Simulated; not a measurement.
A run of the program is set up as follows.

Contents of input.yaml:

```yaml
crystal:
  lattice:
    - [3.905, 0.0, 0.0]
    - [0.0, 3.905, 0.0]
    - [0.0, 0.0, 3.905]
  atoms:
    - { symbol: Eu, position: [0.0, 0.0, 0.0], spin: 7.0 }
    - { symbol: Ti, position: [0.5, 0.5, 0.5], spin: -1.0 }
    - { symbol: O, position: [0.5, 0.0, 0.5] }
    - { symbol: O, position: [0.0, 0.5, 0.5] }
    - { symbol: O, position: [0.5, 0.5, 0.0] }
hamiltonian:
  xc: pbesol
  pseudopotentials: { kind: paw }
magnetization:
  spin_polarized: true
kpoints:
  mp_grid: { grid: [7, 7, 7] }
scf:
  occupations: { method: fermi_dirac, width: 0.05 }
output:
  forces: true
  stress: true
  eigenvalues: true
```

Potentials or basis: built-in PAW.

Command:

```bash
$ dft run input.yaml --threads 2 --pin off --max-ram 5632MiB --backend cpu --events-out ev --progress --plain --runs-dir out
```

(1) Predict the band gap on the k mesh.

(2) Estimate the pressure.

## Answers

(1) none (metal or under the smearing width).

(2) -3.9 GPa.

Caveat: the pressure holds a Pulay correction of +0.7 GPa for the finite cutoff; spin-orbit coupling is left out, which moves the levels of the heavy elements; a cell with one magnetic atom can't hold antiferromagnetic order, which such compounds often take; without U or exact exchange the f levels are misplaced, which can close gaps and shift moments and volumes; the PAW data sets come from PBE, with cores solved anew for the run's functional, which leaves a small shift of forces and pressure.

The PBEsol single point behind this (5 atoms in its input) took 4.5 s of wall time on 2 threads of Arm Neoverse V2, with a peak memory of 0.45 GiB. The host was shared, and the program was a development build.
